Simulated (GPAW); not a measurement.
The system is GaP.

```
Ga P
1.0
     3.84172    0.00000    0.00000
    -1.92086    3.32703    0.00000
     0.00000    0.00000    6.33293
Ga P
2 2
Cartesian
  0.0000 2.2180 0.0003
  1.9209 1.1090 3.1668
  0.0000 2.2180 2.3682
  1.9209 1.1090 5.5346
```

Measurements of this composition are mostly on another form, of space group No. 216.

```yaml
Program: GPAW 26.7.0
Task: relaxation of cell and atoms
Functional: TASK
Potentials_or_basis: GPAW PAW data sets (gpaw-data 1.2.1)
Cutoff: 600 eV
Basis: pw
k_mesh: 6 × 6 × 3
Occupations: fermi-dirac, width 0.05 eV
Spin: no spin polarisation
```

At the start: pressure 5.7 GPa; volume 20.24 Å³/atom.

**Question.** How do energy, volume and symmetry change on relaxing?

**Answer.** Over 5 steps the energy falls by 21.4 meV/atom and the volume is 21.51 Å³/atom (+6.3 %); space group P6_3mc (No. 186, to 0.05 Å).

The path:
```tsv
step	energy change (eV)	largest force (eV/Å)	pressure (GPa)	volume (Å³)
1	0.0000	0.0186	5.67	80.94
2	-0.0206	0.0090	4.87	81.57
3	-0.0851	0.0302	0.32	85.69
4	-0.0855	0.0231	0.02	86.00
5	-0.0856	0.0153	-0.01	86.04
```

Final structure:
```xyz
4
Lattice="3.9211 0.0000 0.0000 -1.9606 3.3958 0.0000 0.0000 0.0000 6.4620" Properties=species:S:1:pos:R:3 pbc="T T T"
Ga    0.0000    2.2639    0.0008
Ga    1.9606    1.1319    3.2318
P     0.0000    2.2639    2.4160
P     1.9606    1.1319    5.6470
```

Caveat: the data sets keep Ga 3d, Li 1s and Be 1s frozen, and some such compounds lay over 1.5 % in volume off other programs; the real-space grid changes only in steps as the cell moves; the PAW data sets were made with another functional, which shifts forces and pressure a little; an odd mesh through Γ misses points on the zone boundary, where band edges often lie.

Timing: the TASK cell relaxation behind this (4 atoms in its input) took 4.9 min of wall time on one thread of Intel Xeon Platinum 8488C (Sapphire Rapids). The host was shared, so the time is rough.
